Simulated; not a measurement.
**MgS as a strained film**

Method: DFT PBEsol, scalar-relativistic, plane waves, PAW. Run with 420 eV cutoff, 6×6×4 k-mesh, Gaussian smearing of 0.02 eV, no spin polarisation.

Starting point, cell and atoms relaxed:

```yaml
crystal:
  lattice:
    - [4.02879, 0.00000, 0.00000]
    - [-2.01440, 3.48904, 0.00000]
    - [0.00000, 0.00000, 6.41519]
  atoms:
    - { symbol: Mg, position: [0.66667, 0.33333, 0.49626] }
    - { symbol: Mg, position: [0.33333, 0.66667, 0.99626] }
    - { symbol: S, position: [0.33333, 0.66667, 0.37874] }
    - { symbol: S, position: [0.66667, 0.33333, 0.87874] }
```

The a-b plane is strained alike in both directions, as on a substrate, while c and the atoms relax within the symmetry that the strain leaves. Stress is positive in compression; energies are free energies at the smearing used, per atom.

```tsv
strain (%)	c (Å)	σ in plane (GPa)	ΔE (meV/atom)
-4.5	6.7084	4.38	26.58
-3.0	6.6169	2.80	11.39
-1.5	6.5211	1.33	2.71
+0.0	6.4152	0.00	0.00
+1.5	6.3019	-1.21	2.64
+3.0	6.1603	-2.17	9.78
+4.5	5.9018	-2.24	19.63
```

Question: Get the biaxial modulus twice, from the stresses and from the energies of the innermost pair.

Answer: From stress: M = −Δσ/Δε = (1.33 − (-1.21)) / 0.030 = 85 GPa. Two in-plane directions each store σε/2, so the energy density is Mε²: M = (mean ΔE)/(V ε²) = 2.67 meV / (22.544 Å³ × 0.015²) × 0.16022 GPa Å³/meV = 84 GPa. The two agree.

Question: How well does Mε², with M from the stresses, predict the outermost points?

Answer: 24.1 meV predicted against 26.6 computed at -4.5 %; 24.1 meV predicted against 19.6 computed at +4.5 %. Compression costs more than stretching, the usual sign of bonds that stiffen as they shorten.

Question: How does c respond, and up to what thickness can a film with 1 % or 2 % misfit stay coherent on a thick substrate?

Answer: c answers with ε_c = −1.14 ε. In an isotropic solid that ratio is 2ν/(1 − ν), so ν = r/(2 + r) = 0.36. A film of thickness h stores Mε²h per area, 8.5 mJ/m² per nm at 1 %. The Matthews–Blakeslee balance for pure edge misfit dislocations, h = b/(8πf(1 + ν)) × (ln(h/b) + 1), with b taken as the in-plane vector a = 4.03 Å, solved by iteration, gives 3.8 nm at f = 1 % and 1.3 nm at 2 %. This is an isotropic estimate in which the moduli cancel; the real Burgers vector, glide system, anisotropy and slow kinetics can shift it by a factor of a few, mostly upward.

This wurtzite form isn't the usual stable structure of the compound.

Timing: 14 of the runs behind this (inputs of 4 atoms) took 2.9 to 23 s of wall time each (median 9 s), on one thread of Arm Neoverse V2. For example: PBEsol single point, 2.9 s; PBEsol cell relaxation (6 runs), 11 to 23 s each. Launch command: `dft run input.yaml --threads 1 --pin off --max-ram 2560MiB --backend cpu --events-out ev --progress --plain --runs-dir out`. This isn't a like-for-like benchmark. The hosts were shared, and the program was a development build.
